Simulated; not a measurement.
## WN₂: do energies and stresses tell the same story?

Theory: DFT PBE, scalar-relativistic, plane waves, PAW.

Settings: cutoff 420 eV, Γ-centred mesh 12×12×8 on the computed 3-atom cell, Gaussian smearing of 0.02 eV; no spin polarisation.

Relaxed cell: P-6m2, a = 2.925 Å, b = 2.925 Å, c = 3.913 Å, α = 90.00°, β = 90.00°, γ = 120.00°, 3 atoms in the primitive cell. Whether it is the stable form of this composition wasn't checked.

Energies at zero smearing and pressures from the stress tensor, at volumes with shape and atoms relaxed:
| V (Å³/atom) | E − E(first) (meV/atom) | P (GPa) |
| --- | --- | --- |
| 8.506 | 0.00 | 57.53 |
| 8.796 | -87.40 | 39.53 |
| 9.086 | -144.66 | 24.19 |
| 9.375 | -176.33 | 11.13 |
| 9.665 | -186.16 | 0.01 |
| 9.955 | -177.36 | -9.47 |
| 10.245 | -152.69 | -17.54 |
| 10.632 | -99.26 | -26.43 |

Q: Check P = −dE/dV between neighbouring volumes, and get the bulk modulus from the pressures alone.

A: With 1 eV/Å³ = 160.2 GPa:
```json
{"middle V (Å³/atom)": "8.651", "−ΔE/ΔV (GPa)": "48.291", "mean P (GPa)": "48.529"}
{"middle V (Å³/atom)": "8.941", "−ΔE/ΔV (GPa)": "31.640", "mean P (GPa)": "31.861"}
{"middle V (Å³/atom)": "9.230", "−ΔE/ΔV (GPa)": "17.497", "mean P (GPa)": "17.664"}
{"middle V (Å³/atom)": "9.520", "−ΔE/ΔV (GPa)": "5.436", "mean P (GPa)": "5.569"}
{"middle V (Å³/atom)": "9.810", "−ΔE/ΔV (GPa)": "-4.866", "mean P (GPa)": "-4.735"}
{"middle V (Å³/atom)": "10.100", "−ΔE/ΔV (GPa)": "-13.630", "mean P (GPa)": "-13.506"}
{"middle V (Å³/atom)": "10.439", "−ΔE/ΔV (GPa)": "-22.141", "mean P (GPa)": "-21.984"}
```

The two differ by 0.24 GPa at most. The mean of two end pressures misses the average over a step by about ΔV² P″/12, up to 0.24 GPa here; with that taken off 0.02 GPa remains. Around V = 9.665 Å³/atom, the two neighbours give B = −V ΔP/ΔV = 9.665 × 20.61 / 0.580 = 343.5 GPa, against B0 = 341.4 GPa from the Birch–Murnaghan fit of the energies.

Spin–orbit coupling is left out, which can shift energies with elements as heavy as these.

Energies and stresses describe the same equation of state. A plane-wave basis too small for the stress would leave a clear offset between the two pressures, so the remaining 0.02 GPa points to very little Pulay stress. Errors common to both routes, such as that of the functional, would not show up in this comparison.

The pressure curve steepens steadily on compression, as expected when short-range repulsion between overlapping shells grows faster than the bonding gain. The gap between 343.5 and 341.4 GPa need not signal a conflict either: a central difference across a curve whose slope flattens in this way slightly overestimates the bulk modulus, and the tabulated pressures suggest that this accounts for most of it.

Such a high resistance to compression is typical of nitrides of the heavy transition metals, where a dense valence charge combines with strong covalent mixing of W 5d and N 2p states. It does not establish high hardness, which also depends on the response to shear and on how bonds break under load.

Wall time of the runs with 3 atoms in the input, where recorded: PBE fixed-volume relaxation (7 runs), 37 to 47 s each on one thread of Arm Neoverse V1; PBE cell relaxation, 70 s on one thread of Intel Xeon at 2.5 GHz (Skylake/Cascade Lake); PBE single point, 86 s on one thread of Intel Xeon at 2.5 GHz (Skylake/Cascade Lake). Launch command: `dft run input.yaml --threads 1 --pin off --max-ram 2560MiB --backend cpu --events-out ev --progress --plain --runs-dir out`. The times give a sense of scale, and aren't a controlled comparison. The hosts were shared, and the program was a development build.
